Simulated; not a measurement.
Input and command of a calculation (plane waves; scalar-relativistic PAW potentials unless the input names others):

```yaml
crystal:
  lattice:
    - [1.58245, -5.57995, 0.0]
    - [1.58245, 5.57995, 0.0]
    - [0.0, 0.0, 4.9732]
  atoms:
    - { symbol: P, position: [0.5701785292, 0.4298214708, 0.3831389629] }
    - { symbol: P, position: [0.4298214708, 0.5701785292, 0.8831389629] }
    - { symbol: P, position: [0.7025312264, 0.2974687736, 0.7001711963] }
    - { symbol: P, position: [0.2974687736, 0.7025312264, 0.2001711963] }
    - { symbol: W, position: [0.9068583309, 0.0931416691, 0.4996898408] }
    - { symbol: W, position: [0.0931416691, 0.9068583309, -0.0003101592] }
basis:
  ecutwfc: 420
kpoints:
  mp_grid: { grid: [12, 12, 8] }
hamiltonian:
  xc: pbe
  hubbard: { sites: [{ species: W, l: f, u_eff: 4.0 }] }
scf:
  occupations: { method: gaussian, width: 0.1 }
  max_iter: 60
output:
  forces: true
  eigenvalues: true
  stress: true
```

```bash
dft run input.yaml --threads 1 --pin off --max-ram 2560MiB --backend cpu --events-out ev --progress --plain --runs-dir out
```

Task: Will this input run?

Result: The program refuses it, because of a U on a shell that isn't there (hamiltonian.hubbard: not typed → {"sites": [{"species": "W", "l": "f", "u_eff": 4.0}]}). Without that key it is accepted.

Abridged log:
```
Error: inconsistent input (hamiltonian.hubbard.sites[].l, hamiltonian.hubbard.sites[].shell): hamiltonian.hubbard: the W pseudopotential carries no l=3 pseudo-atomic shell — pick an l its table provides
```